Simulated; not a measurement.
Computed properties of SnSb

```
Sn Sb
1.0
     2.15341    1.24327    3.57375
    -2.15341    1.24327    3.57375
     0.00000   -2.48655    3.57375
Sn Sb
1 1
Direct
  0.00000 0.00000 0.00000
  0.50000 0.50000 0.50000
```

Atom numbers follow the list: Sn1, Sb2.

The cell is COD entry 9013158, as deposited and not checked against the literature; nothing was relaxed. It is an old determination, and later ones may differ.

Spin–orbit coupling is left out, though it moves levels of the heavy atoms by tenths of an eV or more.

Methods: DFT, LDA, all-electron LAPW, scalar-relativistic; DFT, LDA, PAW with the program's default frozen-core files, scalar-relativistic.

For LAPW: a Γ-centred 12×12×12 k mesh, Fermi–Dirac smearing of 0.05 eV, basis error target 0.5 meV/atom, no spin polarisation. PAW takes a cutoff of 420 eV at this cell (files made with PBE, cores remade for this functional). The runs share mesh, smearing and spin set-up. Values come from LAPW unless marked.

```json
{
 "Band gap": "none: with an odd electron count and no spin polarisation the bands can't all be full, a metal in this set-up (spin order or a larger cell could open a gap)",
 "Bader charges (from the PAW run)": "Sn1 +0.29, Sb2 -0.29 e",
 "Pressure at this cell": "-2.36 GPa",
 "Löwdin charges (with 0.05 e of the cell spilling out of the atomic basis, so their sizes and signs hang on that basis)": "Sn1 0.01, Sb2 0.04 e",
 "Volume per atom": "28.70 Å³"
}
```

**Question.** Density of states at the Fermi level (0.2 eV bin): what does the calculation give?

**Answer.** 0.90 states/eV per cell.

**Question.** Give the computed value. Stress xx, yy, zz (compression positive).

**Answer.** -2.23, -2.23, -2.63 GPa.

Cost: of two timed runs behind this (inputs of 2 atoms), the shorter took 26 s of wall time and the longer 72 s, on one thread of Arm Neoverse V1. Launch command: `dft run input.yaml --threads 1 --pin off --max-ram 3072MiB --backend cpu --events-out ev --progress --plain --runs-dir out`. The hosts were shared, so the times are rough. The program was a development build.
